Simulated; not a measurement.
# HfSi: do energies and stresses tell the same story?

Theory: DFT PBE, scalar-relativistic, plane waves, PAW.

Cutoff 420 eV; k points 6×10×8 on the computed 8-atom cell (Γ-centred); Gaussian smearing, width 0.10 eV; no spin polarisation.

Relaxed cell: Pnma, a = 6.897 Å, b = 3.795 Å, c = 5.248 Å, α = 90.00°, β = 90.00°, γ = 90.00°, 8 atoms in the primitive cell. Whether it is the stable form of this composition wasn't checked.

Energies at zero smearing and pressures from the stress tensor, at volumes with shape and atoms relaxed:
```json
{"V (Å³/atom)": "15.109", "E − E(first) (meV/atom)": "0.00", "P (GPa)": "24.79"}
{"V (Å³/atom)": "15.624", "E − E(first) (meV/atom)": "-66.95", "P (GPa)": "17.08"}
{"V (Å³/atom)": "16.139", "E − E(first) (meV/atom)": "-110.95", "P (GPa)": "10.48"}
{"V (Å³/atom)": "16.654", "E − E(first) (meV/atom)": "-135.31", "P (GPa)": "4.84"}
{"V (Å³/atom)": "17.169", "E − E(first) (meV/atom)": "-142.85", "P (GPa)": "0.00"}
{"V (Å³/atom)": "17.684", "E − E(first) (meV/atom)": "-136.02", "P (GPa)": "-4.13"}
{"V (Å³/atom)": "18.199", "E − E(first) (meV/atom)": "-116.87", "P (GPa)": "-7.67"}
{"V (Å³/atom)": "18.886", "E − E(first) (meV/atom)": "-75.29", "P (GPa)": "-11.58"}
```

Check P = −dE/dV between neighbouring volumes, and get the bulk modulus from the pressures alone.

With 1 eV/Å³ = 160.2 GPa:
```csv
middle V (Å³/atom),−ΔE/ΔV (GPa),mean P (GPa)
15.366,20.825,20.934
15.881,13.686,13.783
16.396,7.577,7.661
16.912,2.348,2.420
17.427,-2.127,-2.065
17.942,-5.954,-5.901
18.543,-9.702,-9.626
```

The two differ by 0.11 GPa at most. The mean of two end pressures misses the average over a step by about ΔV² P″/12, up to 0.10 GPa here; with that taken off 0.01 GPa remains. Around V = 17.169 Å³/atom, the two neighbours give B = −V ΔP/ΔV = 17.169 × 8.97 / 1.030 = 149.5 GPa, against B0 = 148.6 GPa from the Birch–Murnaghan fit of the energies.

Spin–orbit coupling is left out, which can shift energies with elements as heavy as these.

Wall times with 8 atoms in the input, where recorded: PBE fixed-volume relaxation (7 runs), 1.7 to 2.2 min each; PBE cell relaxation, 2 min; PBE single point, 2 min. They ran on 2 threads of Intel Xeon Platinum 8488C (Sapphire Rapids). Launch command: `dft run input.yaml --threads 2 --pin off --max-ram 5120MiB --backend cpu --events-out ev --progress --plain --runs-dir out`. The times give a sense of scale, and aren't a controlled comparison. The hosts were shared, so the times are rough. The program was a development build.
